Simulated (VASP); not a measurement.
# Ta2C (P-3m1) in VASP: a series of runs

One crystal, Ta2C, is run at these levels: PBE; tasks: single point.

Program: VASP 6.6.1. These are calculated values, not measurements. Logs are shortened: lines on timing, memory, paths and dates and some standing lists are left out, and cuts for length are marked.

## Step 1: Starting point

Symmetry: P-3m1, No. 164, trigonal system. The conventional cell has a = 3.106 Å, b = 3.106 Å, c = 4.946 Å, α = 90.00°, β = 90.00°, γ = 120.00°. Ta (site symmetry 3m) is surrounded by 3 C at 2.18 Å. C (site symmetry -3m) is surrounded by 6 Ta at 2.18 Å.

## Step 2: Single point, PBE

File INCAR:

```
ADDGRID = F ; ALGO = Normal
EDIFF = 1E-6 ; ENCUT = 400
GGA = PE ; ISIF = 2
ISMEAR = 0 ; LASPH = T
LCHARG = F ; LREAL = F
LWAVE = F ; NELM = 100
PREC = Accurate ; SIGMA = 0.4
```

File KPOINTS:

```
k-points
0
Gamma
  6 6 3
```

File POSCAR:

```
Ta2C
1.0
    3.1059000000      0.0000000000      0.0000000000
   -1.5529500000      2.6897883016      0.0000000000
    0.0000000000      0.0000000000      4.9464000000
Ta C
2 1
Direct
    0.6659420000      0.3523270000      0.7516750000
    0.3368170000      0.6397360000      0.2413060000
    0.0096560000      0.0175360000      0.0013920000
```

Potentials or basis: VASP PAW PBE potentials, release 64 (Ta_pv, C).

Run with:

```sh
$ cat potpaw_PBE.64/Ta_pv/POTCAR potpaw_PBE.64/C/POTCAR > POTCAR
$ mpirun -np 1 vasp_std > vasp.out
```

OUTCAR:

```text
EDIFF = 1E-6
   ENCUT = 400
   GGA = PE
   ISIF = 2
   ISMEAR = 0
   LASPH = T
   LREAL = F
   NELM = 100
   PREC = Accurate

 Found     56 irreducible k-points:

 Following reciprocal coordinates:
            Coordinates               Weight
  0.000000  0.000000  0.000000      1.000000
  0.166667  0.000000  0.000000      2.000000
  0.000000  0.166667  0.000000      2.000000
 -0.166667  0.166667  0.000000      2.000000
  0.333333  0.000000  0.000000      2.000000
  0.000000  0.333333  0.000000      2.000000
   k-points           NKPTS =     56   k-points in BZ     NKDIM =     56   number of bands    NBANDS=     17
   number of dos      NEDOS =    301   number of ions     NIONS =      3
   total plane-waves  NPLWV =  12800
   dimension x,y,z NGX =    20 NGY =   20 NGZ =   32
   dimension x,y,z NGXF=    40 NGYF=   40 NGZF=   64
   ions per type =               2   1
   NGX,Y,Z   is equivalent  to a cutoff of  10.71, 10.71, 10.76 a.u.
   NGXF,Y,Z  is equivalent  to a cutoff of  21.41, 21.41, 21.51 a.u.
 SYSTEM =  unknown system
   PREC   = accura    normal or accurate (medium, high low for compatibility)
   ISTART =      0    job   : 0-new  1-cont  2-samecut
   ICHARG =      2    charge: 1-file 2-atom 10-const
   ISPIN  =      1    spin polarized calculation?
   LNONCOLLINEAR =      F non collinear calculations
   LSORBIT =      F    spin-orbit coupling
   LASPH  =      T    aspherical Exc in radial PAW
   ENCUT  =  400.0 eV  29.40 Ry    5.42 a.u.   5.06  5.06  8.07*2*pi/ulx,y,z
   NELM   =    100;   NELMIN=  2; NELMDL= -5     # of ELM steps
   EDIFF  = 0.1E-05   stopping-criterion for ELM
   LREAL  =      F    real-space projection
   EDIFFG = 0.1E-04   stopping-criterion for IOM
   NSW    =      0    number of steps for IOM
   IBRION =     -1    ionic relax: 0-MD 1-quasi-New 2-CG
   NFREE  =      0    steps in history (QN), initial steepest desc. (CG)
   ISIF   =      2    stress and relaxation
   ISYM   =      2    0-nonsym 1-usesym 2-fastsym
   POTIM  = 0.5000    time-step for ionic-motion
   TEBEG  =    0.0;   TEEND  =   0.0 temperature during run
   PSTRESS=    0.0 pullay stress
   NELECT =      26.0000    total number of electrons
   NUPDOWN=      -1.0000    fix difference up-down
   EMIN   =  10.00;   EMAX   =-10.00  energy-range for DOS
   EFERMI =   0.00;   METHOD = LEGACY
   ISMEAR =     0;   SIGMA  =   0.40  broadening in eV -4-tet -1-fermi 0-gaus
   EFERMI_NEDOS =   21; number of points for ismear=-14 and -15
   IALGO  =     38    algorithm
   IMIX   =      4    mixing-type and parameters
     AMIX     =   0.40;   BMIX     =  1.00
     AMIX_MAG =   1.60;   BMIX_MAG =  1.00
  volume/ion in A,a.u.               =      13.77        92.95
  Fermi-wavevector in a.u.,A,eV,Ry     =   1.402817  2.650940 26.774843  1.967895
  Thomas-Fermi vector in A             =   2.525541
   LORBIT       =      0    0 simple, 1 ext, 2 COOP (PROOUT), +10 PAW based schemes
   GGA     = PE    functional components
   LHFCALC =     F    Hartree Fock is set to
   AEXX    =    0.0000 exact exchange contribution
   IVDW    =     0    specifies the selected vdW correction
   LEPSILON=     F    determine dielectric tensor
   LRPA    =     F    only Hartree local field effects (RPA)
 non-spin polarized calculation
 Gauss-broadening in eV      SIGMA  =   0.40
  energy-cutoff  :      400.00
  volume of cell :       41.32
 maximum number of plane-waves:       762
   NGX = 11   NGY = 11   NGZ = 17

 number of electron      26.0000000 magnetization

 Free energy of the ion-electron system (eV)
  ---------------------------------------------------
  ext. energy  EPLUGINS =         0.00000000
  ---------------------------------------------------
  free energy    TOTEN  =       -34.52615392 eV

  energy without entropy =      -34.44800117  energy(sigma->0) =      -34.48707755

 E-fermi :   6.4541     XC(G=0): -12.7448

 val. band max:        6.4327779902   @ k =   0.0000   0.5000   0.0000
 cond. band min:       6.4693465307   @ k =   0.5000  -0.1667  -0.3333
 fundamental gap:      0.0365685404
 Fermi energy:         6.4540511420

 k-point     1 :       0.0000    0.0000    0.0000
  band No.  band energies     occupation
      1     -28.3199      2.00000
      2     -27.6394      2.00000
      3     -27.5983      2.00000
      4     -27.5350      2.00000
      5     -27.4826      2.00000
      6     -27.4155      2.00000
[... 9 lines left out ...]
     16       8.0283      0.00000
     17       8.7123      0.00000

 k-point     2 :       0.1667    0.0000    0.0000
  band No.  band energies     occupation
      1     -28.2511      2.00000
      2     -27.7775      2.00000
      3     -27.6704      2.00000
      4     -27.6566      2.00000
      5     -27.5219      2.00000
      6     -27.4440      2.00000
[... 9 lines left out ...]
     16       7.9963      0.00000
     17       9.5343      0.00000

 k-point     3 :       0.0000    0.1667    0.0000
  band No.  band energies     occupation
      1     -28.2574      2.00000
      2     -27.7703      2.00000
      3     -27.6835      2.00000
      4     -27.6674      2.00000
      5     -27.5070      2.00000
      6     -27.4366      2.00000
[... 9 lines left out ...]
     16       7.9815      0.00000
     17       9.5240      0.00000

 k-point     4 :      -0.1667    0.1667    0.0000
  band No.  band energies     occupation
      1     -28.2450      2.00000
      2     -27.7852      2.00000
      3     -27.6629      2.00000
      4     -27.6375      2.00000
      5     -27.5367      2.00000
      6     -27.4524      2.00000
[... 9 lines left out ...]
     16       7.8263      0.00000
     17       9.8537      0.00000

 k-point     5 :       0.3333    0.0000    0.0000
  band No.  band energies     occupation
      1     -28.1278      2.00000
      2     -28.0548      2.00000
      3     -27.9111      2.00000
      4     -27.7660      2.00000
      5     -27.5704      2.00000
      6     -27.5274      2.00000
[... 9 lines left out ...]
     16       9.8392      0.00000
     17      10.4940      0.00000

 k-point     6 :       0.0000    0.3333    0.0000
  band No.  band energies     occupation
      1     -28.1451      2.00000
      2     -28.0682      2.00000
      3     -27.9198      2.00000
      4     -27.7738      2.00000
      5     -27.5555      2.00000
      6     -27.4968      2.00000
[... 9 lines left out ...]
     16       9.8835      0.00000
     17      10.5044      0.00000

 [... further k-points ...]

------------------------ aborting loop because EDIFF is reached ----------------------------------------

  FORCE on cell =-STRESS in cart. coord.  units (eV):
  Direction    XX          YY          ZZ          XY          YZ          ZX
  --------------------------------------------------------------------------------------
  -------------------------------------------------------------------------------------
  Total        1.5932429      2.3948433      2.2212452      0.0595964      1.5720924     -0.7247869
  in kB       61.7728674     92.8523471     86.1216376      2.3106586     60.9528252    -28.1012790
  external PRESSURE =      80.2489507 kB  Pullay stress =       0.0000000 kB

 VOLUME and BASIS-vectors are now :
 -----------------------------------------------------------------------------
  energy-cutoff  :      400.00
  volume of cell :       41.32
      direct lattice vectors                 reciprocal lattice vectors
     3.105900000  0.000000000  0.000000000     0.321967868  0.185888235  0.000000000
    -1.552950000  2.689788302  0.000000000     0.000000000  0.371776470  0.000000000
     0.000000000  0.000000000  4.946400000     0.000000000  0.000000000  0.202167233

 POSITION                                       TOTAL-FORCE (eV/Angst)
 -----------------------------------------------------------------------------------
      1.52120      0.94769      3.71809         0.464272     -0.109110     -1.311613
      0.05264      1.72075      1.19360        -0.551387      1.480535      1.925938
      0.00276      0.04717      0.00689         0.087115     -1.371425     -0.614325
 -----------------------------------------------------------------------------------
    total drift:                               -0.000013      0.000008     -0.000249

  FREE ENERGIE OF THE ION-ELECTRON SYSTEM (eV)
  ---------------------------------------------------
  free  energy   TOTEN  =       -34.5261539248 eV

  energy  without entropy=      -34.4480011693  energy(sigma->0) =      -34.48707755
```

Wall time 27 s (1 thread of AMD EPYC 7R43 (Zen 3), shared host); peak memory 0.1 GiB.

These settings aren't checked as converged: the numbers below hold their error.

Results:

| Property | Result |
| --- | --- |
| Free energy | -34.5262 eV |
| Largest force | 2.491 eV/Å |
| Band gap on the k mesh | none (metal or under the smearing width) |

Caveat: the k mesh is coarse (spacing up to 0.42 Å⁻¹), so the values aren't converged; the cutoff is under 1.25 times the usual one of these potentials, so pressure, stress and relaxed cells hold a basis-set (Pulay) error.

## Step 3: Single point, PBE

INCAR: that of step 2 with these lines changed.

```diff
@@ -6,2 +6,2 @@
 LWAVE = F ; NELM = 100
-PREC = Accurate ; SIGMA = 0.4
+PREC = Accurate ; SIGMA = 0.2
```

KPOINTS is that of step 2.

File POSCAR:

```
Ta2C
1.0
    3.1059000000      0.0000000000      0.0000000000
   -1.5529500000      2.6897883016      0.0000000000
    0.0000000000      0.0000000000      4.9464000000
Ta C
2 1
Direct
    0.6666666667      0.3333333333      0.7479900000
    0.3333333333      0.6666666667      0.2520100000
    0.0000000000      0.0000000000      0.0000000000
```

Potentials or basis: VASP PAW PBE potentials, release 64 (Ta_pv, C).

Run with:

```sh
$ cat potpaw_PBE.64/Ta_pv/POTCAR potpaw_PBE.64/C/POTCAR > POTCAR
$ mpirun -np 1 vasp_std > vasp.out
```

It took 10 s on 1 thread of AMD EPYC 7R43 (Zen 3), shared host; peak memory 0.1 GiB.

The run converged, but some of its settings lie outside the range that counts as converged, so its numbers aren't taken as properties of the crystal.

Results:

```
Free energy            : -34.6828 eV
Largest force          : 0.441 eV/Å
Band gap on the k mesh : none (metal or under the smearing width)
```

Caveat: the k mesh is coarse (spacing up to 0.42 Å⁻¹), so the values aren't converged; the cutoff is under 1.25 times the usual one of these potentials, so pressure, stress and relaxed cells hold a basis-set (Pulay) error.

## Step 4: Single point, PBE

INCAR is that of step 3.

KPOINTS is that of step 3.

File POSCAR:

```
Ta2C
1.0
    3.1059000000      0.0000000000      0.0000000000
   -1.5529500000      2.6897883016      0.0000000000
    0.0000000000      0.0000000000      4.9464000000
Ta C
2 1
Direct
    0.6659420000      0.3523270000      0.7516750000
    0.3368170000      0.6397360000      0.2413060000
    0.0096560000      0.0175360000      0.0013920000
```

Run with:

```sh
$ cat potpaw_PBE.64/Ta_pv/POTCAR potpaw_PBE.64/C/POTCAR > POTCAR
$ mpirun -np 1 vasp_std > vasp.out
```

Wall time 30 s (1 thread of AMD EPYC 7R43 (Zen 3), shared host); peak memory 0.12 GiB.

The run converged, but some of its settings lie outside the range that counts as converged, so its numbers aren't taken as properties of the crystal.

Results:

| Quantity | Value |
| --- | --- |
| Free energy | -34.4987 eV |
| Largest force | 2.527 eV/Å |
| Band gap on the k mesh | none (metal or under the smearing width) |

Caveat: the k mesh is coarse (spacing up to 0.42 Å⁻¹), so the values aren't converged; the cutoff is under 1.25 times the usual one of these potentials, so pressure, stress and relaxed cells hold a basis-set (Pulay) error.

## Step 5: Single point, PBE

INCAR: that of step 4 with these lines changed.

```diff
@@ -6,2 +6,2 @@
 LWAVE = F ; NELM = 100
-PREC = Accurate ; SIGMA = 0.2
+PREC = Accurate ; SIGMA = 0.1
```

KPOINTS is that of step 4.

File POSCAR:

```
Ta2C
1.0
    3.1059000000      0.0000000000      0.0000000000
   -1.5529500000      2.6897883016      0.0000000000
    0.0000000000      0.0000000000      4.9464000000
Ta C
2 1
Direct
    0.6666666667      0.3333333333      0.7479900000
    0.3333333333      0.6666666667      0.2520100000
    0.0000000000      0.0000000000      0.0000000000
```

Run with:

```sh
$ cat potpaw_PBE.64/Ta_pv/POTCAR potpaw_PBE.64/C/POTCAR > POTCAR
$ mpirun -np 1 vasp_std > vasp.out
```

Wall time 11 s (1 thread of AMD EPYC 7R43 (Zen 3), shared host); peak memory 0.1 GiB.

These settings aren't checked as converged: the numbers below hold their error.

Results:

| Quantity | Value |
| --- | --- |
| Free energy | -34.6791 eV |
| Largest force | 0.465 eV/Å |
| Band gap on the k mesh | none (metal or under the smearing width) |

Caveat: the k mesh is coarse (spacing up to 0.42 Å⁻¹), so the values aren't converged; the cutoff is under 1.25 times the usual one of these potentials, so pressure, stress and relaxed cells hold a basis-set (Pulay) error.

## Step 6: Single point, PBE

INCAR is that of step 5.

KPOINTS is that of step 5.

File POSCAR:

```
Ta2C
1.0
    3.1059000000      0.0000000000      0.0000000000
   -1.5529500000      2.6897883016      0.0000000000
    0.0000000000      0.0000000000      4.9464000000
Ta C
2 1
Direct
    0.6659420000      0.3523270000      0.7516750000
    0.3368170000      0.6397360000      0.2413060000
    0.0096560000      0.0175360000      0.0013920000
```

Potentials or basis: VASP PAW PBE potentials, release 64 (Ta_pv, C).

Run with:

```sh
$ cat potpaw_PBE.64/Ta_pv/POTCAR potpaw_PBE.64/C/POTCAR > POTCAR
$ mpirun -np 1 vasp_std > vasp.out
```

Wall time 28 s (1 thread of AMD EPYC 7R43 (Zen 3), shared host); peak memory 0.11 GiB.

These settings aren't checked as converged: the numbers below hold their error.

What came out:

| Item | Value |
| --- | --- |
| Free energy | -34.4922 eV |
| Largest force | 2.519 eV/Å |
| Band gap on the k mesh | none (metal or under the smearing width) |

Caveat: the k mesh is coarse (spacing up to 0.42 Å⁻¹), so the values aren't converged; the cutoff is under 1.25 times the usual one of these potentials, so pressure, stress and relaxed cells hold a basis-set (Pulay) error.
